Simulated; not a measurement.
A 4-atom cell of CuI (Cmcm) from a materials database, relaxed with r2SCAN+rVV10, was run under altered settings. All numbers are computed, without spin polarisation but where a row says otherwise.

```
CELL_PARAMETERS angstrom
3.50375 -3.59315 0.00000
3.50375 3.59315 0.00000
0.00000 0.00000 4.32201
ATOMIC_POSITIONS crystal
Cu 0.41680 0.58320 0.75000
Cu 0.58320 0.41680 0.25000
I 0.77795 0.22205 0.75000
I 0.22205 0.77795 0.25000
```

The base run's other keys:
```yaml
kpoints:
  mp_grid: { grid: [4, 4, 4] }
hamiltonian:
  xc: pbe
scf:
  occupations: { method: fixed }
  n_extra_bands: 5
```

It takes 8 iterations with 2117 plane waves at 420 eV and 21 k points, and leaves a mean stress of +2.27 GPa. The gap over this mesh is 0.947 eV. It ran on 4 threads of Arm Neoverse V1, with other jobs on the host.

Outcomes, with energy and stress as changes against the base:

| setting | outcome | ΔF (meV/atom) | Δ mean stress (GPa) | gap on the mesh (eV) | iterations | wall time |
| --- | --- | --- | --- | --- | --- | --- |
| basis.ecutwfc: 300 | converged, warned | +158 | +0.30 | 0.985 | 8 | 1.3 s |
| hamiltonian.xc: r2scan (cutoff then 500 eV) | converged | – | -1.22 | 1.358 | 8 | 4.3 s |
| basis.ecutwfc: 750 | converged | -2.6 | -0.01 | 0.948 | 8 | 4 s |
| scf.n_extra_bands: 24 | converged | 0.0 | 0.00 | 0.947 | 8 | 2.5 s |
| scf.occupations: methfessel_paxton 0.5 | converged | +1.4 | -0.02 | 0.947 | 8 | 1.8 s |
| kpoints.mp_grid.shift: [0.5, 0.5, 0.5] | converged | -6.3 | -0.09 | 2.083 | 8 | 1.2 s |
| scf.n_extra_bands: 1 | converged | 0.0 | 0.00 | 0.947 | 8 | 1.8 s |
| scf.occupations: fermi_dirac 0.05 | converged | 0.0 | 0.00 | 0.947 | 8 | 1.9 s |
| scf.occupations: fermi_dirac 0.001 | converged | 0.0 | 0.00 | 0.947 | 8 | 2 s |
| scf.n_extra_bands: 0 | converged | 0.0 | 0.00 | 0.947 | 8 | 1.8 s |
| scf.mixing.ndim: 30 | converged | 0.0 | 0.00 | 0.947 | 7 | 1.8 s |
| magnetization.initial_magnetization: 0.5 | refused | – | – | – | – | 0.05 s |
| scf.n_bands: 12 | refused | – | – | – | – | 0.02 s |

A dash marks a value that wasn't obtained or can't be compared. Stress is positive in compression. The base took 2 s.

- basis.ecutwfc: 300. 1267 plane waves in place of 2117. The free energy moves by +158 meV an atom, the mean stress by +0.30 GPa and the gap on the mesh by +0.038 eV (to 0.985). The basis is too small: these are errors of the cutoff. Warned: cutoff below recommended.
- hamiltonian.xc: r2scan. The cutoff follows the functional, from 420 to 500 eV. The mean stress moves by -1.22 GPa and the gap on the mesh by +0.411 eV (to 1.358). It's another functional on the same cell, so totals aren't comparable.
- basis.ecutwfc: 750. 5077 plane waves in place of 2117. The free energy moves by -2.6 meV an atom, the mean stress by -0.01 GPa and the gap on the mesh by +0.001 eV (to 0.948). The base cutoff was converged to that degree.
- kpoints.mp_grid.shift: [0.5, 0.5, 0.5]. The free energy moves by -6.3 meV an atom, the mean stress by -0.09 GPa and the gap on the mesh by +1.136 eV (to 2.083). The gap changes mostly because other points are sampled; a mesh that misses a band edge overestimates it.
- magnetization.initial_magnetization: 0.5. The input is refused before any iteration. Error: inconsistent input (scf.occupations.method, magnetization): a σ = 0 step fill (method: fixed, or a smearing width below the step floor) with no hard lock on the total moment puts the same N_el/2 bands in each spin channel, which gives a total moment of zero, but the starting moments sum to +0.5000 μB […]
- scf.n_bands: 12. It is rejected at once. Error: YAML parse error: line 18 column 3: unknown field `n_bands`, expected one of max_iter, algorithm, n_extra_bands, self_checks, convergence, lower_state_search, omitted_lower_state_checks, lower_solution_reach, mixing, occupations, eigensolver, initial_density, exx

Within 1 meV an atom, 0.1 GPa and 0.005 eV of the base stay: scf.n_extra_bands: 24; scf.n_extra_bands: 1; scf.occupations: fermi_dirac 0.05; scf.occupations: fermi_dirac 0.001; scf.n_extra_bands: 0; scf.mixing.ndim: 30.

Spin-orbit coupling is left out, which matters wherever the heavy atoms make up the band edges.
